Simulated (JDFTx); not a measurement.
SnP under changes of volume

One of the cells (22.385 Å³/atom); the others are scaled copies at fixed shape and fractional positions:

```xyz
2
Lattice="-1.9203 1.9203 3.0350 1.9203 -1.9203 3.0350 1.9203 1.9203 -3.0350" Properties=species:S:1:pos:R:3 pbc="T T T"
Sn    0.0000    0.0000    0.0037
P     0.0000    0.0000    3.4684
```

The cell comes from a database or a generator and needn't be the stable form of this composition.

```yaml
Program: JDFTx 1.7.0 (patched build)
Functional: PBE
Potentials_or_basis: PseudoDojo-SR-PBE-0.5-standard
Cutoff: 980 eV
Density_cutoff: 3918 eV
k_mesh: 10 × 10 × 10
Occupations: fermi-dirac, width 0.05 eV
Spin: no spin polarisation
```

```tsv
volume (Å³/atom)	energy over the lowest point (meV/atom)	pressure (GPa)	largest force (eV/Å)
21.042	37.77	7.1	0.316
21.489	20.78	5.1	0.252
21.937	9.21	3.2	0.192
22.385	2.46	1.6	0.135
22.832	0.00	0.2	0.081
23.280	?	?	?
23.728	6.16	-2.3	0.018
```

What does the run at 23.280 Å³/atom give?

Energy over the lowest point 1.37 meV/atom; pressure -1.1 GPa; largest force 0.030 eV/Å.

Worked out: A Birch-Murnaghan fit of order 3 (a polynomial in V^(-2/3)) to the other rows has its minimum at 22.89 Å³/atom with B0 = V·E''(V) = 69 GPa and B' = 5.0 at fixed shape and positions, which overstates the stiffness. It gives 1.38 meV/atom at 23.280 Å³/atom, against the run's 1.37, and -dE/dV = -1.1 GPa, against -1.1.

Energies are extrapolated to zero smearing.

Caveats: forces may be off by hundredths of an eV/Å.

Run times: 7 timed runs behind this (PBE equation of state; inputs of 2 atoms) took 5.2 to 5.3 min of wall time each (median 5.3 min), on one thread of Arm Neoverse V1. Launch command: `jdftx -c 1 -i SnP.in -o SnP.out`. The hosts were shared with other jobs, which can slow a run.
